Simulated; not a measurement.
The system is HgTe.

```
Hg Te
1.0
     4.65544    0.00000    0.00000
    -2.32772    4.03173    0.00000
     0.00000    0.00000   10.42319
Hg Te
3 3
Direct
  0.68386 0.00000 0.33333
  0.00000 0.68386 0.66667
  0.31614 0.31614 0.00000
  0.51443 0.00000 0.83333
  0.00000 0.51443 0.16667
  0.48557 0.48557 0.50000
```

Measurements of this composition are mostly on another form, of space group No. 216.

Base run:

| Property | Result |
| --- | --- |
| Program | unnamed code |
| Functional | LDA |
| Potentials or basis | built-in PAW |
| Cutoff | 420 eV (not typed: the program's choice for these potentials) |
| k mesh | 7 × 7 × 3 |
| Occupations | fermi-dirac, width 0.05 eV |
| Spin | no spin polarisation |

Its results: band gap on the k mesh 0.60 eV, indirect (least direct gap 0.74 eV); pressure -3.2 GPa; largest force 0.121 eV/Å.

**Question.** The run is repeated on the same cell with these changes: functional from LDA to r2SCAN; cutoff from 420 eV (not typed: the program's choice for these potentials) to 500 eV (not typed: the program's choice for these potentials). What comes out?

**Answer.** Band gap on the k mesh 0.90 eV, indirect (least direct gap 1.05 eV); pressure -0.2 GPa; largest force 0.032 eV/Å.

r2SCAN gives the wider gap, since meta-GGAs in the generalised Kohn-Sham scheme recover part of the derivative discontinuity.

Caveats: spin-orbit coupling is left out, which moves the levels of the heavy elements; the PAW data sets come from PBE, with cores solved anew for the run's functional, which leaves a small shift of forces and pressure.

Wall times with 6 atoms in the input: LDA band structure, 1.9 min; r2SCAN band structure, 3 min. They ran on one thread of Intel Xeon at 2.3 GHz. Launch command: `dft run input.yaml --threads 1 --pin off --max-ram 3584MiB --backend cpu --events-out ev --progress --plain --runs-dir out`. The times give a sense of scale, and aren't a controlled comparison. The hosts were shared, so the times are rough. The program was a development build.
